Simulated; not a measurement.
# Property card for YSe

Method: DFT r2SCAN, scalar-relativistic, plane waves, PAW.

Plane waves to 500 eV, a k mesh through Γ of 12×12×12 on the computed 2-atom cell and Gaussian smearing (0.10 eV); no spin polarisation.

The structure is relaxed at this level of theory with its symmetry kept. Whether it is the stable form of this composition wasn't checked.

Space group Fm-3m (No. 225). a = 5.759 Å, b = 5.759 Å, c = 5.759 Å, α = 90.00°, β = 90.00°, γ = 90.00°
```json
{"atom": "Y", "site": "4a", "symmetry": "m-3m", "x": "0.0000", "y": "0.0000", "z": "0.0000"}
{"atom": "Se", "site": "4b", "symmetry": "m-3m", "x": "0.5000", "y": "0.0000", "z": "0.0000"}
```

| Quantity | Value |
| --- | --- |
| Space group | Fm-3m (No. 225) |
| Volume per atom | 23.88 Å³ |
| Generalised Kohn–Sham band gap | none (metal) |
| Density of states at the Fermi level | 1.00 states/eV per cell |
| Löwdin character within 0.5 eV of the Fermi level | Y 4d 83 %, Se 4p 8 %, unprojected 5 % |
| Bulk modulus | 84 GPa |
| Its pressure derivative | 4.3 |
| Bader charges (e) | Y (1 in the cell) 1.68, Se (1 in the cell) -1.68 |

Spin polarisation was left out, and a magnetic state may lie lower.

Wall times with 2 atoms in the input, where recorded: r2SCAN single point (8 runs), 7 to 35 s each; r2SCAN cell relaxation, 39 s. They ran on one thread of Arm Neoverse V1. The times give a sense of scale, and aren't a controlled comparison. The hosts were shared, so the times are rough. The program was a development build.
